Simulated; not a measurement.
**NbRh: the effect of functional**

The system is NbRh.

```
CELL_PARAMETERS angstrom
2.89774 0.00000 0.00000
0.00000 2.89774 0.00000
0.00000 0.00000 3.88371
ATOMIC_POSITIONS crystal
Rh 0.50000 0.50000 0.50000
Nb 0.00000 0.00000 0.00000
```

The cell isn't the ideal one: volume scaled by 1.06.

Alike in all runs:

| Quantity | Value |
| --- | --- |
| Program | unnamed code |
| Task | single point |
| Potentials or basis | built-in PAW |
| k mesh | 9 × 9 × 7 |
| Occupations | fermi-dirac, width 0.05 eV |
| Spin | no spin polarisation |

| functional | cutoff | pressure (GPa) |
| --- | --- | --- |
| LDA | 420 eV (not typed: the program's choice for these potentials) | -17.8 |
| PBEsol | 420 eV (not typed: the program's choice for these potentials) | ? |
| r2SCAN | 500 eV (not typed: the program's choice for these potentials) | -9.3 |

**Question.** What does the run with functional PBEsol give?

**Answer.** Pressure -13.2 GPa.

Caveats: the PAW data sets come from PBE, with cores solved anew for the run's functional, which leaves a small shift of forces and pressure.

Runs at the PBE level aren't shown here.

Wall time of the runs with 2 atoms in the input: LDA single point, 1.2 s; PBEsol single point, 1.3 s; r2SCAN single point, 4.5 s. They ran on 2 threads of AMD EPYC (Zen 3). This isn't a like-for-like benchmark. The hosts were shared with other jobs. The program was a development build.
